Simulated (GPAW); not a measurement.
## SmAs in GPAW: convergence with k mesh

The system is SmAs.

```xyz
2
Lattice="0.0000 2.9605 2.9605 2.9605 0.0000 2.9605 2.9605 2.9605 0.0000" Properties=species:S:1:pos:R:3 pbc="T T T"
Sm    0.0000    0.0000    0.0000
As    2.9605    2.9605    2.9605
```

- Program: GPAW 26.7.0
- Task: convergence study
- Functional: LDA
- Potentials or basis: the program's PAW data sets (release 1.2.1) made for this functional
- Cutoff: 800 eV
- Basis: pw
- k mesh: 2 × 2 × 2
- Occupations: fermi-dirac, width 0.05 eV
- Spin: collinear spin, ferromagnetic start
- Starting moments: [5.0, 0.0] μB

These are the settings of the first run; the series varies k mesh, with any setting tied to it.

Hardware: 1 thread of Arm Neoverse V1, with other jobs on the host.

```tsv
k mesh	energy less the tightest run, at zero smearing (meV/atom)	pressure (GPa)	largest site moment (μB)	SCF cycles	CPU time (s)	peak memory (GiB)
2 × 2 × 2	257.88	-1.60	5.38	19	22	0.2
3 × 3 × 3	21.03	-1.01	5.28	17	22	0.2
4 × 4 × 4	0.50	-1.52	5.28	17	40	0.21
5 × 5 × 5	-3.01	-1.76	5.27	16	45	0.22
6 × 6 × 6	-0.94	-1.84	5.26	16	67	0.23
7 × 7 × 7	-0.74	-1.83	5.26	15	82	0.24
9 × 9 × 9	-0.20	-1.83	5.25	15	130	0.28
10 × 10 × 10	0.00	-1.83	5.25	16	190	0.32
```

Against the tightest run, the energy stays within 1 meV/atom from 6 × 6 × 6 on; the pressure stays within 0.1 GPa from 5 × 5 × 5 on; the largest site moment stays within 0.02 μB from 5 × 5 × 5 on. Meshes of other sizes hit other points, so gaps and Fermi surfaces needn't settle smoothly. The tightest run that finished is the yardstick and may itself not be fully converged.

Caveat, for the tightest run too: one-centre terms of the f shell are cut off; the magnetic or orbital state may not be the lowest; spin-orbit coupling is left out, which moves the levels of the heavy elements; without U or exact exchange the f levels are misplaced, which can close gaps and shift moments and volumes. The state reached can hang on the start; a lower one may exist.
